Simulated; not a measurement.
SnPt3: equation of state with PBEsol

Crystal: SnPt3.

```xyz
4
Lattice="4.0000 0.0000 0.0000 0.0000 4.0000 0.0000 0.0000 0.0000 4.0000" Properties=species:S:1:pos:R:3 pbc="T T T"
Pt    2.0000    2.0000    0.0000
Pt    2.0000    0.0000    2.0000
Pt    0.0000    2.0000    2.0000
Sn    0.0000    0.0000    0.0000
```

```
Program             : unnamed code
Task                : equation of state
Functional          : PBEsol
Potentials or basis : built-in PAW
Cutoff              : 420 eV
Density cutoff      : 1680 eV
k mesh              : 7 × 7 × 7
Occupations         : fermi-dirac, width 0.05 eV
Spin                : no spin polarisation
```

| Property | Result |
| --- | --- |
| Equilibrium volume | 16.07 Å³/atom |
| Bulk modulus | 230 GPa |
| Pressure derivative of the bulk modulus | 5.4 |

Energy against volume, from the lowest point:
```
volume (Å³/atom)  energy (meV/atom)
          15.040              54.56
          15.360              24.74
          15.680               7.04
          16.000               0.00
          16.320               2.40
          16.640              13.09
          16.960              31.06
```

All runs of the series together: 10 s on 2 threads of AMD EPYC 7R43 64-Core Processor (Zen 3) (shared host).

The run has no spin-orbit coupling, so splittings on Pt are missing. Zero-point motion and thermal expansion aren't in these numbers.
